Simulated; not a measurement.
This input for WP₂ was spoiled on purpose:

```yaml
crystal:
  lattice:
    - [1.5938940801, -5.6094086916, 0.0]
    - [1.5938940801, 5.6094086916, 0.0]
    - [0.0, 0.0, 4.9995699976]
  atoms:
    - { symbol: P, position: [0.5696715099, 0.4303284901, 0.3827174883] }
    - { symbol: P, position: [0.4303284901, 0.5696715099, 0.8827174883] }
    - { symbol: P, position: [0.7018832681, 0.2981167319, 0.7001763713] }
    - { symbol: P, position: [0.2981167319, 0.7018832681, 0.2001763713] }
    - { symbol: W, position: [0.9066414752, 0.0933585248, 0.5001061404] }
    - { symbol: W, position: [0.0933585248, 0.9066414752, 0.0001061404] }
basis:
  ecutwfc: 420
  ecutrho_ratio: 4
kpoints:
  mp_grid: { grid: [10, 10, 6] }
hamiltonian:
  xc: PBE-sol
scf:
  occupations: { method: gaussian, width: 0.05 }
  max_iter: 80
output:
  forces: true
  stress: true
magnetization:
  noncollinear: true
  spin_orbit: true
```

Launched as:
```sh
dft run input.yaml --threads 4 --pin off --max-ram 7168MiB --backend cpu --events-out ev --progress --plain --runs-dir out
```

**Question.** What is wrong with it?

**Answer.** An unknown functional. Against the sound input: hamiltonian.xc: "pbe" → "PBE-sol" (the cap on iterations is only a precaution).

What the program printed:

```
Error: YAML parse error: error: line 19 column 7: hamiltonian.xc: unknown variant `PBE-sol`, expected one of `lda`, `lda-pw`, `pw92`, `pbe`, `pbesol`, `rpbe`, `revpbe`, `blyp`, `pbe0`, `revpbe0`, `b3lyp`, `b3lyp5`, `hse06`, `wpbeh`, `hiss`, `lc_wpbe`, `cam_b3lyp`, `hf`, `r2scan`, `r2scanh`, `r2scan0`, `r2scan50`
  --> <input>:19:7
   |
```

The input was refused before any iteration. It ran for 0.02 s on 4 threads of Arm Neoverse V2, on a shared host, peak memory 0.021 GiB. The run before the change (PBE with spin–orbit coupling, 420 eV, 10×10×6 mesh) gave:

```tsv
run	P (GPa)	gap on the mesh (eV)	cell moment (μB)	largest force component (eV/Å)
sound	0.0	metal	0.00 (no moment typed)	0.002
```

The chain of runs began from a cell as deposited in COD, expanded in volume.
